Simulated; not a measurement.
# TiRh (P4/mmm): a series of runs, part 2 of 2

Earlier steps stand in the parts before.

**6. Relaxation of cell and atoms, PBEsol, target pressure 20 GPa, at which the enthalpy is minimised**

input.yaml reads:

```yaml
crystal:
  lattice:
    - [2.988, 0.0, 0.0]
    - [0.0, 2.988, 0.0]
    - [0.0, 0.0, 3.35]
  atoms:
    - { symbol: Rh, position: [0.0, 0.0, 0.0] }
    - { symbol: Ti, position: [0.5, 0.5, 0.5] }
hamiltonian:
  xc: pbesol
  pseudopotentials: { kind: paw }
kpoints:
  mp_grid: { grid: [9, 9, 8] }
scf:
  occupations: { method: fermi_dirac, width: 0.05 }
output:
  forces: true
  stress: true
  eigenvalues: true
  write_density: true
  write_potential: true
  elf: true
  volumetric_format: npy
relax:
  f_tol: 0.01
  max_steps: 40
  cell: { stress_tol: 0.05, p_target: 20.0 }
```

Potentials or basis: built-in PAW.

On the command line:

```bash
$ dft run input.yaml --threads 2 --pin off --max-ram 5632MiB --backend cpu --events-out ev --progress --plain --runs-dir out
```

Standard output:

```text
Warning: RAYON_NUM_THREADS=2 ignored (pool sized by the plan → 2); use --threads N
Engine: dft, aarch64-unknown-linux-gnu
Pseudopotentials: kind: paw
Pseudopotential: Rh, paw, valence charge 17, recommended cutoff 420 eV (normal), Rh.paw
Pseudopotential: Ti, paw, valence charge 12, recommended cutoff 420 eV (normal), Ti.paw
Functional definition: PBEsol
  exchange = pbesol_x
  correlation = pbesol_c
Crystal: 2 atoms, lattice volume = 29.909 Å³
Basis set: ecut = 420 eV, 575 PW (Γ), exchange–correlation on 40×40×48 points (8 copies of the dense FFT grid, shifted against one another)
Bands: 19, of which v1, the nominal top of the filled ones, is band 15 counted from 1 (14 counted from 0)
Symmetry: 16 space group operations
Space group: P4/mmm (ITA 123), of the structure as read, at distance tolerance 3.1e-5 Å
k-points: 75 of 648
Non-local potential: Rh, projectors of the file, l = 0: 3, l = 1: 2, l = 2: 2, l = 3: 1
Non-local potential: Ti, projectors of the file, l = 0: 3, l = 1: 2, l = 2: 3, l = 3: 1
PAW form: soft (Blöchl's): semilocal exchange-correlation on the pseudo side does not see the compensation charge
PAW frozen core: Rh, regenerated for the run's functional, and the local potential with it (the file was generated under x = pbe(κ = 0.804, μ = 0.2195149727645171), c = pbe(β = 0.06672455060314922))
PAW frozen core: Ti, regenerated for the run's functional, and the local potential with it (the file was generated under x = pbe(κ = 0.804, μ = 0.2195149727645171), c = pbe(β = 0.06672455060314922))
PAW one-centre angular grid: Rh, 590 points (default); XC on 64 Gauss nodes
PAW one-centre angular grid: Ti, 590 points (default); XC on 64 Gauss nodes
Initial density: superposition of atomic densities (neutral atoms: chi_scale 0, normalization atom), corrected by the library's trained network
Initial wavefunctions: pseudopotential atomic-orbital guess
Functional: x = pbesol(κ = 0.804, μ = 0.12345679012345678), c = pbesol(β = 0.046)
SCF iter   1: F=—  HF=-8814.128636 eV  |F-HF|=—  |Δ(HF+E_count)|=         —  Δρ=1.02e-2  dr2=3.28e-2  ethr=1.77e-3  ⟨swp⟩=4.2  Hψ=5600  notcnv=0
preconditioner: auto → none  [metal: Δε(μ)=0.017 eV  Ē_g=4.650 eV  σ=0.050 eV  W_gap=0.08  n_scr=6 (ndim 8)  ℏωp=24.5 eV  f_vac=0.000  D(μ)=2.50/eV (n_scr^D=28)  sad-step TF]
SCF iter   2: F=—  HF=-8814.123899 eV  |F-HF|=—  |Δ(HF+E_count)|=   4.74e-3  Δρ=5.05e-3  dr2=9.47e-3  ethr=1.13e-4  ⟨swp⟩=2.0  Hψ=2305  notcnv=0
SCF iter   3: F=—  HF=-8814.122176 eV  |F-HF|=—  |Δ(HF+E_count)|=   1.72e-3  Δρ=7.27e-4  dr2=2.26e-4  ethr=3.27e-5  ⟨swp⟩=2.0  Hψ=2184  notcnv=0
SCF iter   4: F=—  HF=-8814.122163 eV  |F-HF|=—  |Δ(HF+E_count)|=   1.35e-5  Δρ=9.50e-5  dr2=2.00e-6  ethr=7.79e-7  ⟨swp⟩=1.3  Hψ=1451  notcnv=0
SCF iter   5: F=—  HF=-8814.122144 eV  |F-HF|=—  |Δ(HF+E_count)|=   1.86e-5  Δρ=2.02e-5  dr2=3.66e-8  ethr=6.91e-9  ⟨swp⟩=2.3  Hψ=2225  notcnv=0
SCF iter   6: F=-8814.122144 eV  HF=-8814.122144 eV  |F-HF|=5.07e-10  |Δ(HF+E_count)|=   9.76e-9  Δρ=2.58e-6  dr2=9.23e-10  ethr=1.26e-10  ⟨swp⟩=5.2  Hψ=8139  notcnv=0
SCF 1 converged in 6 iterations: F = -8814.122144 eV  dr2 = 9.23e-10
[... 67 lines left out ...]
Internal energy: -8814.004497 eV  (E = F + TS)
E sigma→0 (E₀):  -8814.012914 eV
Entropy (-TS):   -0.016833 eV (-8.416 meV/atom)
Fermi energy:    20.898575 eV
--- Per-component energies (eV) ---
  E_band       = -190.847914
  E_kinetic    = 853.417714
  E_local      = -2273.418599  (includes V_loc(G=0)·N_el)
  E_nonlocal   = 364.818601
  E_hartree    = 855.531644
  E_xc         = -320.826303
  E_vxc        = -404.158355  (∫ρ·V_xc dr)
  E_paw        = -4546.572824  (= ΣΔE_a)
  E_vpaw       = -442.571487  (= ΣTr[D̂ρ^β])
  E_aug_tail   = 0.000959  (compensation charges beyond the density's cutoff)
  E_ewald      = -3747.371272
  E_core_change = 0.415584  (= ΣΔE_core)
  E_smearing   = -0.016833  (= −TS)
  E_closure    = 0.000000  (closes the sum)
  Σ components = -8814.021330   (vs F -8814.021330, Δ=0.00e0)
--- Forces (eV/Å), atoms counted from 1 ---
  atom   1  Rh     0.00000000     0.00000000     0.00000000
  atom   2  Ti     0.00000000    -0.00000000    -0.00000000
  max |Σ_I F_I| component: 2.37e-29 eV/Å
--- Stress (GPa, compression-positive) ---
       20.033723       0.000000       0.000000
        0.000000      20.033723      -0.000000
        0.000000      -0.000000      20.023478
  P = ⅓ Tr σ = 20.0303 GPa (200.303 kbar)
--- Band table (eV; the first three rows and the last of 75) ---
  k-point 0: bands = ["-58.0493", "-36.0074", "-25.9765", "-25.8909", "-25.8909", "-12.3230", "-12.1528", "-12.1528", "13.0497", "14.9193", "15.1092", "18.2121", "18.2121", "19.2154", "21.1497", "22.4745", "23.9717", "24.1351", "24.1351"]
  k-point 1: bands = ["-58.0489", "-36.0075", "-25.9797", "-25.8900", "-25.8900", "-12.3466", "-12.1543", "-12.1543", "13.3248", "15.1010", "15.2190", "18.2507", "18.2507", "19.2697", "20.9133", "22.3903", "23.7587", "23.7587", "23.8777"]
  k-point 2: bands = ["-58.0478", "-36.0077", "-25.9874", "-25.8877", "-25.8877", "-12.4034", "-12.1577", "-12.1577", "14.0725", "15.5190", "15.5982", "18.3602", "18.3602", "19.4096", "20.3218", "22.0270", "22.9666", "22.9666", "23.6434"]
  k-point 74: bands = ["-58.0095", "-35.8912", "-26.0864", "-26.0855", "-25.9707", "-12.5622", "-12.5602", "-12.3757", "16.1490", "16.6642", "16.7458", "18.6229", "19.0101", "19.1319", "19.7894", "20.9680", "23.4469", "24.2616", "29.6840"]
--- Relaxed structure (5 steps of the walk, 5 accepted, 1 SCFs on fresh bases) ---
  F+E_penalty+E_count = -8814.02133009 eV   max|allowed force component| = 1.381e-29 eV/Å   (the final SCF, on the basis selected at the relaxed cell)
  cell:  # Å, volume = 26.6665 Å³
    - [2.8438352854726348, 9.269488116247228e-35, 0.0]
    - [9.269488116247228e-35, 2.8438352854726348, 0.0]
    - [0.0, 0.0, 3.2972909419237255]
  atoms:
    - { symbol: Rh, position: [-7.049818864369274e-36, 5.03558490312091e-37, 0.0] }
    - { symbol: Ti, position: [0.49999999999999994, 0.49999999999999994, 0.5] }
```

rho_z.tsv:

```text
# z_ang	rho[e/angstrom^3]
# format = dft-planar-average/11
# lattice	2.843835285	0.000000000	0.000000000
# lattice	0.000000000	2.843835285	0.000000000
# lattice	0.000000000	0.000000000	3.297290942
# sites	2
# site	45	-0.000000000	0.000000000	0.000000000
# site	22	1.421917643	1.421917643	1.648645471
0.000000	1.997453e0
0.137387	1.898979e0
0.274774	1.627969e0
0.412161	1.260616e0
0.549548	9.014096e-1
0.686936	6.296071e-1
[... 16 lines left out ...]
3.022517	1.627969e0
3.159904	1.898979e0
```

v_z.tsv:

```text
# z_ang	v_es[eV]	v_tot[eV]
# format = dft-planar-average/11
# xc	pbesol
# density_cutoff_ev	1680
# datasets	Rh=:simpson_from_first_knot:soft:shift=-741675	Ti=:simpson_from_first_knot:soft:shift=-797321
# lattice	2.843835285	0.000000000	0.000000000
# lattice	0.000000000	2.843835285	0.000000000
# lattice	0.000000000	0.000000000	3.297290942
# sites	2
# site	45	-0.000000000	0.000000000	0.000000000
# site	22	1.421917643	1.421917643	1.648645471
0.000000	6.617847e-1	-1.472655e1
0.137387	1.347351e0	-1.389277e1
0.274774	3.295764e0	-1.151502e1
0.412161	6.179332e0	-7.997418e0
0.549548	9.473732e0	-3.939432e0
0.686936	1.233449e1	-3.361336e-1
[... 16 lines left out ...]
3.022517	3.295764e0	-1.151502e1
3.159904	1.347351e0	-1.389277e1
```

Wall time 8.6 s (2 threads of Arm Neoverse V1, shared host); peak memory 0.35 GiB.

Results:

| Property | Result |
| --- | --- |
| Free energy | -8814.0213 eV |
| Relaxed volume | 13.33 Å³/atom |
| Relaxed cell | a = 2.844 Å, b = 2.844 Å, c = 3.297 Å, α = 90.00°, β = 90.00°, γ = 90.00° |
| Space group after relaxing (to 0.05 Å) | P4/mmm (No. 123) |
| Energy change on relaxing (the enthalpy is what falls) | +50.4 meV/atom |
| Ionic steps | 6 |
| Pressure after relaxing | 20.0 GPa |
| Band gap on the k mesh | none (metal or under the smearing width) |

Step by step:
```tsv
step	energy change (eV)	largest force (eV/Å)	volume (Å³)
1	0.0000	0.0000	29.91
2	0.1981	0.0000	26.02
3	0.0868	0.0000	26.78
4	0.0978	0.0000	26.68
5	0.0995	0.0000	26.67
6	0.1008	0.0000	26.67
```

Final structure:
```
CELL_PARAMETERS angstrom
2.84384 0.00000 0.00000
0.00000 2.84384 0.00000
0.00000 0.00000 3.29729
ATOMIC_POSITIONS crystal
Rh 0.00000 0.00000 0.00000
Ti 0.50000 0.50000 0.50000
```

Caveat: the plane-wave basis is chosen anew once the cell has moved, so the energies of steps on either side of that aren't comparable; the PAW data sets come from PBE, with cores solved anew for the run's functional, which leaves a small shift of forces and pressure.

**7. Relaxation of cell and atoms, PBEsol, target pressure 30 GPa, at which the enthalpy is minimised**

Edit input.yaml of step 6 so:

```diff
@@ -26,2 +26,2 @@
   max_steps: 40
-  cell: { stress_tol: 0.05, p_target: 20.0 }
+  cell: { stress_tol: 0.05, p_target: 30.0 }
```

On the command line:

```bash
$ dft run input.yaml --threads 2 --pin off --max-ram 5632MiB --backend cpu --events-out ev --progress --plain --runs-dir out
```

It took 9.1 s on 2 threads of Arm Neoverse V1, shared host; peak memory 0.35 GiB.

The run converged. Its results:

* Free energy: -8813.8905 eV
* Relaxed volume: 12.91 Å³/atom
* Relaxed cell: a = 2.813 Å, b = 2.813 Å, c = 3.264 Å, α = 90.00°, β = 90.00°, γ = 90.00°
* Space group after relaxing (to 0.05 Å): P4/mmm (No. 123)
* Energy change on relaxing (the enthalpy is what falls): +115.8 meV/atom
* Ionic steps: 6
* Pressure after relaxing: 30.0 GPa
* Band gap on the k mesh: none (metal or under the smearing width)

The path:
| step | energy change (eV) | largest force (eV/Å) | volume (Å³) |
| --- | --- | --- | --- |
| 1 | 0.0000 | 0.0000 | 29.91 |
| 2 | 0.2263 | 0.0000 | 25.86 |
| 3 | 0.2341 | 0.0000 | 25.81 |
| 4 | 0.2290 | 0.0000 | 25.83 |
| 5 | 0.2299 | 0.0000 | 25.82 |
| 6 | 0.2316 | 0.0000 | 25.82 |

Final structure:
```
Rh Ti
1.0
     2.81271    0.00000    0.00000
     0.00000    2.81271    0.00000
     0.00000    0.00000    3.26429
Rh Ti
1 1
Direct
  0.00000 0.00000 0.00000
  0.50000 0.50000 0.50000
```

Levels at points of the mesh, in eV from the Fermi level:
```tsv
k point	band 11	band 12	band 13	band 14	band 15	band 16	band 17	band 18	band 19
(0.00, 0.00, 0.00)	-6.05	-2.80	-2.80	-1.74	0.24	1.64	3.21	3.38	3.38
(0.00, 0.00, -0.50)	-4.15	-2.41	-2.41	-1.63	-1.30	-0.54	1.11	1.11	2.48
```

Caveat: the plane-wave basis is chosen anew once the cell has moved, so the energies of steps on either side of that aren't comparable; the PAW data sets come from PBE, with cores solved anew for the run's functional, which leaves a small shift of forces and pressure.

**8. Summary**

```csv
cell,target pressure (GPa),gap on the mesh (eV),pressure (GPa)
relaxed,0,none,0.0
relaxed to 2 GPa,2,none,2.0
relaxed to 5 GPa,5,none,5.0
relaxed to 10 GPa,10,none,10.0
relaxed to 20 GPa,20,none,20.0
relaxed to 30 GPa,30,none,30.0
```

Alike in all rows: task relaxation of cell and atoms; level PBEsol; potentials or basis built-in PAW; no spin polarisation; k mesh 9 × 9 × 8; cutoff (eV) 420; smearing fermi-dirac 0.05 eV.

Caveats: the plane-wave basis is chosen anew once the cell has moved, so the energies of steps on either side of that aren't comparable; the PAW data sets come from PBE, with cores solved anew for the run's functional, which leaves a small shift of forces and pressure.

Absolute energies hang on the potentials; compare differences alone.
